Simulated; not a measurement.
The system is MnSe.

```
CELL_PARAMETERS angstrom
0.00000 2.91000 2.91000
2.91000 0.00000 2.91000
2.91000 2.91000 0.00000
ATOMIC_POSITIONS crystal
Se 0.75000 0.75000 0.75000
Mn 0.00000 0.00000 0.00000
```

Program: an electronic-structure code. Alike in all runs: task single point; cell as given; basis error allowed 0.001 eV/atom.

Problem. Order these runs on this cell by their pressure, lowest first.
A. level RPBE; potentials or basis all-electron LAPW, scalar-relativistic; spin collinear, ferromagnetic start; k mesh 8 × 8 × 8; cutoff (eV) 285; smearing gaussian 0.02 eV
B. level PBEsol+D3(BJ)+U; potentials or basis all-electron LAPW, relativistic spinors; spin non-collinear, ferromagnetic start, SOC; U Mn d U = 7.0 eV; k mesh 6 × 6 × 6; cutoff (eV) 285; smearing gaussian 0.1 eV
C. level LDA; potentials or basis all-electron LAPW, scalar-relativistic; spin collinear, ferromagnetic start; k mesh 8 × 8 × 8; cutoff (eV) 286; smearing gaussian 0.02 eV
D. level PBEsol; potentials or basis all-electron LAPW, scalar-relativistic; spin collinear, ferromagnetic start; k mesh 8 × 8 × 8; cutoff (eV) 285; smearing gaussian 0.05 eV

Solution. C (-3.0 GPa), D (-0.3 GPa), B (3.7 GPa), A (5.6 GPa).

Caveats: a cell with one magnetic atom can't hold antiferromagnetic order, which such compounds often take; the magnetic state may not be the lowest (some runs); U is the effective U less J, on atomic orbitals that reach past the spheres (some runs).

Wall times with 2 atoms in the input: RPBE single point, 20 s; PBEsol single point, 20 s; LDA single point, 21 s; PBEsol+D3(BJ)+U single point with spin-orbit coupling, 2 min. They ran on 2 threads of Intel Xeon at 2.7 GHz. Launch command: `dft run input.yaml --threads 2 --pin off --max-ram 6144MiB --backend cpu --events-out ev --progress --plain --runs-dir out`. This isn't a like-for-like benchmark. The hosts were shared, and the program was a development build.
